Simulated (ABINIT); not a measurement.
Te2Pd (Merenskyite):

```
CELL_PARAMETERS angstrom
4.03650 0.00000 0.00000
-2.01825 3.49571 0.00000
0.00000 0.00000 5.12620
ATOMIC_POSITIONS crystal
Te 0.66667 0.33333 0.75000
Te 0.33333 0.66667 0.25000
Pd 0.00000 0.00000 0.00000
```

Base run:

- Program: ABINIT 10.8.3 (patched build)
- Functional: PBEsol
- Potentials or basis: JTH PAW PBE v2.0
- Cutoff: 707 eV
- k mesh: 8 × 8 × 5
- Occupations: fermi-dirac, width 0.05 eV
- Spin: no spin polarisation

Its results: band gap on the k mesh none (metal or under the smearing width); pressure 3.4 GPa; largest force 0.853 eV/Å.

Problem. The run is repeated on the same cell with these changes: functional from PBEsol to LDA. What comes out?

Solution. Band gap on the k mesh none (metal or under the smearing width); pressure 1.4 GPa; largest force 0.713 eV/Å.

LDA binds more tightly than PBEsol, so the same cell stands under less pressure.

Caveats: the PAW data sets were made with another functional, which shifts forces and pressure a little; the cell's inner coordinates are idealised or old, which leaves forces on the atoms.

Wall time of the runs with 3 atoms in the input: PBEsol single point, 1.8 min; LDA single point, 1.8 min. They ran on one thread of Intel Xeon 6975P-C (Granite Rapids). Launch command: `abinit run.abi > log 2>&1`. This isn't a like-for-like benchmark. The hosts were shared with other jobs, which can slow a run.
